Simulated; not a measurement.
A crystal relaxed with r2SCAN in a PAW code has space group Pa-3 (No. 205) and a = 4.834 Å.

```json
{"atom": "Mg", "site": "4a", "x": "0.0000", "y": "0.5000", "z": "0.5000"}
{"atom": "Xx", "site": "8c", "x": "0.4112", "y": "0.0888", "z": "0.9112"}
```

The r2SCAN gap is indirect, 4.69 eV (Γ to k = (0.229, 0.234, 0.234)), below the direct gap of 4.82 eV at Γ–X (0.80 of the way from Γ). HSE06 gives an indirect gap of 6.35 eV, from Γ to k = (0.229, 0.234, 0.234); the least direct gap is 6.49 eV at Γ–X (0.80 of the way from Γ). The PBE0 gap is indirect, 7.14 eV (Γ to k = (0.229, 0.234, 0.234)), below the direct gap of 7.27 eV at Γ–X (0.80 of the way from Γ). Meshes: r2SCAN 6×6×6, HSE06 4×4×4, PBE0 4×4×4. r2SCAN's ε∞ is 2.8 in all directions.

**Question.** Which element is Xx?
A. S
B. Te
C. O
D. Se

**Answer.** C. Xx is O: MgO2 (Pa-3) from a database of computed structures. Around Mg lie 6 O at 2.08 Å; around O lie 1 O at 1.49 Å and 3 Mg at 2.08 Å.

(Simulation; spin polarisation is off.)

Where an edge lies off the special points, it is a point of the mesh or the k point where a search put PBE's edge or least direct gap, reused for the other functionals, whose own edges may lie a little apart.

Coordinates of k points refer to the reciprocal vectors of the primitive cell of the runs.

The meshes of the hybrids are coarse, so their gaps aren't converged to the digits shown.

For a response run the program warns that the ground state's bands aren't all converged, so ε∞ carries an extra error.

Timing: 7 timed runs behind this (inputs of 12 atoms) needed 2.2 to 41 s of wall time each (median 10 s), on one NVIDIA H100 GPU, with 2 threads of AMD EPYC 7R13 (Zen 3). Of these: r2SCAN single point, 2.2 s; PBE band structure, 2.3 s; r2SCAN relaxation, 5.5 s; PBE relaxation, 13 s; HSE06 single point, 39 s; PBE0 single point, 41 s. This isn't a like-for-like benchmark. The hosts were shared, so the times are rough. The program was a development build.
